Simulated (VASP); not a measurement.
# DyS: equation of state with PBE

The system is DyS.

```
Dy S
1.0
     0.00000    2.75166    2.75166
     2.75166    0.00000    2.75166
     2.75166    2.75166    0.00000
Dy S
1 1
Direct
  0.00000 0.00000 0.00000
  0.50000 0.50000 0.50000
```

The cell comes from a database or a generator and needn't be the stable form of this composition.

```json
{"Program": "VASP 6.6.1", "Task": "equation of state", "Functional": "PBE", "Potentials or basis": "VASP PAW PBE potentials, release 64 (Dy, S)", "Cutoff": "520 eV", "k mesh": "8 × 8 × 8", "Occupations": "fermi-dirac, width 0.05 eV", "Spin": "collinear spin, ferromagnetic start", "Starting moments": "[5.0, 0.0] μB"}
```

```yaml
Equilibrium_volume: "22.29 Å³/atom (rough: see the caveat)"
Bulk_modulus: 67 GPa (rough)
```

Energy against volume, from the lowest point:
| volume (Å³/atom) | energy (meV/atom) |
| --- | --- |
| 19.585 | 86.01 |
| 20.001 | 59.23 |
| 20.418 | 38.07 |
| 20.835 | 22.06 |
| 21.251 | 10.67 |
| 21.668 | 3.43 |
| 22.085 | 0.00 |

All runs of the series together: 18 min on 1 thread of Intel(R) Xeon(R) Platinum 8488C (Sapphire Rapids), with other jobs on the host.

Caveat: the magnetic or orbital state may not be the lowest; the minimum lies near or beyond the end of the volumes run; without U or exact exchange the f levels are misplaced, which can shift volumes. The state reached can hang on the start; a lower one may exist.
